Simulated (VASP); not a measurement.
Runs of VASP 6.6.1 on LuH2. It takes space group Fm-3m (No. 225, cubic). Conventional cell: a = 5.033 Å, b = 5.033 Å, c = 5.033 Å, α = 90.00°, β = 90.00°, γ = 90.00°. Lu (site symmetry m-3m) has 8 H at 2.18 Å as nearest neighbours. H (site symmetry -43m) is surrounded by 4 Lu at 2.18 Å. 

```csv
task,level,potentials or basis,cell,smearing,gap on the mesh (eV),pressure (GPa),largest force (eV/Å)
single point,PBEsol,"VASP PAW PBE potentials, release 64 (Lu, H)",as given,gaussian 0.05 eV,none,-3.8,-
single point,PBE,"VASP PAW PBE potentials, release 64 (Lu, H)","atoms moved at random, drawn with an rms of 0.05 Å",fermi-dirac 0.05 eV,none,-0.3,0.34
optical spectrum,PBE+rVV10,"VASP PAW PBE potentials, release 64 (Lu_3, H), 4f in core",as given,gaussian 0.01 eV,none,(a),-
single point,r2SCAN,"VASP PAW PBE potentials, release 64 (Lu_3, H), 4f in core","atoms moved at random, drawn with an rms of 0.15 Å",gaussian 0.05 eV,none,-1.7,0.90
single point,PBE,"VASP PAW PBE potentials, release 64 (Lu, H)",as given,fermi-dirac 0.05 eV,none,-0.4,-
```

Alike in all rows: no spin polarisation; k mesh 9 × 9 × 9; cutoff (eV) 520.

Q: Fill in the values left out.

A: (a) -1.6.

Caveats: the PAW data sets were made with another functional, which shifts forces and pressure a little (some runs); spectra need much finer meshes, so this one isn't converged (some runs); independent-particle spectra lack excitons (some runs); the intraband (Drude) part of a metal's response may be missing (some runs); pairwise dispersion overbinds metals, which lowers pressure and volume (some runs).

A k mesh can miss the band edges, and the runs leave out spin-orbit coupling on Lu.

A gap of «none» marks a metal or a gap under the smearing width.

The runs don't all hold the same shells in valence.

Cost: 5 timed runs behind this (inputs of 3 atoms) needed 20 s to 5.6 min of wall time each (median 43 s), on one MPI rank of Intel Xeon 6975P-C (Granite Rapids) or Intel Xeon Platinum 8559C (Emerald Rapids). For example: PBEsol single point, 32 s; PBE single point (2 runs), 20 s to 2.5 min each; r2SCAN single point, 5.6 min. Launch command of the longest: `mpirun -np 1 vasp_std > vasp.out`. This isn't a like-for-like benchmark. The hosts were shared with other jobs.
